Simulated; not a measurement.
MnNi3:

```xyz
4
Lattice="3.5930 0.0000 0.0000 0.0000 3.5930 0.0000 0.0000 0.0000 3.5930" Properties=species:S:1:pos:R:3 pbc="T T T"
Ni    1.7965    1.7965    0.0000
Ni    1.7965    0.0000    1.7965
Ni    0.0000    1.7965    1.7965
Mn    0.0000    0.0000    0.0000
```

| Quantity | Value |
| --- | --- |
| Program | unnamed code |
| Task | relaxation of cell and atoms |
| Functional | PBE |
| Potentials or basis | built-in PAW |
| Cutoff | 420 eV (not typed: the program's choice for these potentials) |
| k mesh | 7 × 7 × 7 |
| Occupations | fermi-dirac, width 0.05 eV |
| Spin | collinear spin, ferromagnetic start |
| Starting moments | [1.0, 1.0, 1.0, 4.0] μB |

At the start: volume 11.60 Å³/atom.

Problem. How do energy, volume and symmetry change on relaxing?

Solution. It ends after 5 steps and the volume is 11.32 Å³/atom (-2.4 %); space group Pm-3m (No. 221, to 0.05 Å); moment 4.80 μB per cell.

Step by step:
| step | energy change (eV) | largest force (eV/Å) | volume (Å³) |
| --- | --- | --- | --- |
| 1 | 0.0000 | 0.0000 | 46.38 |
| 2 | -0.0113 | 0.0000 | 45.78 |
| 3 | -0.0144 | 0.0000 | 45.27 |
| 4 | -0.0144 | 0.0000 | 45.29 |
| 5 | -0.0139 | 0.0000 | 45.29 |

Final structure:
```xyz
4
Lattice="3.5645 0.0000 0.0000 0.0000 3.5645 0.0000 0.0000 0.0000 3.5645" Properties=species:S:1:pos:R:3 pbc="T T T"
Ni    1.7823    1.7823    0.0000
Ni    1.7823    0.0000    1.7823
Ni    0.0000    1.7823    1.7823
Mn    0.0000    0.0000    0.0000
```

Caveat: the plane-wave basis is chosen anew once the cell has moved, so the energies of steps on either side of that aren't comparable.

The PBE cell relaxation behind this (4 atoms in its input) took 21 s on 2 threads of Arm Neoverse V1, with a peak memory of 0.38 GiB. Launch command: `dft run input.yaml --threads 2 --pin off --max-ram 5632MiB --backend cpu --events-out ev --progress --plain --runs-dir out`. The host was shared, so the time is rough. The program was a development build.
